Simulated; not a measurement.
The system is AgPt.

```
CELL_PARAMETERS angstrom
1.39767 0.80695 4.74650
-1.39767 0.80695 4.74650
0.00000 -1.61389 4.74650
ATOMIC_POSITIONS crystal
Pt 0.50000 0.50000 0.50000
Ag 0.00000 0.00000 0.00000
```

The cell comes from a database or a generator and needn't be the stable form of this composition.

- Program: an electronic-structure code
- Task: relaxation of cell and atoms
- Functional: B3LYP
- Potentials or basis: built-in PAW
- Cutoff: 420 eV (not typed: the program's choice for these potentials)
- k mesh: 6 × 6 × 6
- Occupations: fermi-dirac, width 0.05 eV
- Spin: no spin polarisation

At the start: volume 16.06 Å³/atom.

Q: How do energy, volume and symmetry change on relaxing?

A: It ends after 5 steps and the volume is 17.00 Å³/atom (+5.8 %); space group R-3m (No. 166, to 0.05 Å).

Step by step:
```tsv
step	energy change (eV)	largest force (eV/Å)	volume (Å³)
1	0.0000	0.0000	32.12
2	-0.0551	0.0000	34.06
3	-0.0553	0.0000	34.01
4	-0.0553	0.0000	33.99
5	-0.0562	0.0000	33.99
```

Final structure:
```
Pt Ag
1.0
     1.43038    0.82583    4.79633
    -1.43038    0.82583    4.79633
     0.00000   -1.65166    4.79633
Pt Ag
1 1
Direct
  0.50000 0.50000 0.50000
  0.00000 0.00000 0.00000
```

Caveat: the k mesh is coarse (spacing up to 0.44 Å⁻¹), so the values aren't converged, least of all with exact exchange; the plane-wave basis is chosen anew once the cell has moved, so the energies of steps on either side of that aren't comparable; the PAW data sets come from PBE, with cores solved anew for the run's functional, which leaves a small shift of forces and pressure.

Cost: the B3LYP cell relaxation behind this (2 atoms in its input) needed 3.6 min on one NVIDIA H100 GPU, with 2 threads of AMD EPYC 7R13 (Zen 3). The host was shared, so the time is rough. The program was a development build.
